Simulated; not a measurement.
Relaxed bulk Ga2Se3:

```yaml
crystal:
  lattice:
    - [3.40296, -5.99107, -0.01139]
    - [3.40296, 5.99107, -0.01139]
    - [-2.13834, 0.00000, 6.42082]
  atoms:
    - { symbol: Ga, position: [0.21767, 0.71903, 0.99478] }
    - { symbol: Ga, position: [0.71903, 0.21767, 0.49478] }
    - { symbol: Ga, position: [0.58628, 0.41549, 0.99885] }
    - { symbol: Ga, position: [0.41549, 0.58628, 0.49885] }
    - { symbol: Se, position: [0.61384, 0.09841, 0.10774] }
    - { symbol: Se, position: [0.09841, 0.61384, 0.60774] }
    - { symbol: Se, position: [0.25966, 0.41497, 0.11329] }
    - { symbol: Se, position: [0.41497, 0.25966, 0.61329] }
    - { symbol: Se, position: [0.95351, 0.78073, 0.13774] }
    - { symbol: Se, position: [0.78073, 0.95351, 0.63774] }
```

Miller indices refer to the conventional cell of Cc (No. 9), a = 6.806 Å, b = 11.982 Å, c = 6.768 Å, α = 90.00°, β = 108.61°, γ = 90.00°. The bulk's gap is 1.04 eV.

Theory: DFT PBE, scalar-relativistic, plane waves, PAW. Cutoff 420 eV, Gaussian smearing of 0.05 eV, no spin polarisation. A dipole correction acts along the normal.

The slab's middle planes relax by over 3 % too, so it holds no bulk-like region.

A relaxed slab with low-index faces, about a nanometre thick, has these properties:

```json
{"Surface energy (mean of both faces)": "0.49 J/m²", "Gap of the slab on the mesh": "0.44 eV", "Dipole of the slab along +c, per cell": "0.45 e·Å"}
```

(1) Which low-index plane was cut, and which atoms end it?

Gaps are read on the k points sampled, so a band crossing between them can be missed.

Results:

(1) The (110) plane, with GaSe in the top plane and Se in the bottom one as cut, before relaxation. The planes from bottom to top: Se, Se, Se, Ga, GaSe, GaSe, GaSe, Se, Se, Se, Ga, GaSe, GaSe, GaSe.

Wall times, where recorded: PBE single point (20 atoms), 3 min; PBE cell relaxation (10 atoms), 6.3 min; PBE relaxation (20 atoms), 44 min. They ran on 2 threads of Arm Neoverse V2. Launch command: `dft run input.yaml --threads 2 --pin off --max-ram 5120MiB --backend cpu --events-out ev --progress --plain --runs-dir out`. The times give a sense of scale, and aren't a controlled comparison. The hosts were shared with other jobs. The program was a development build.
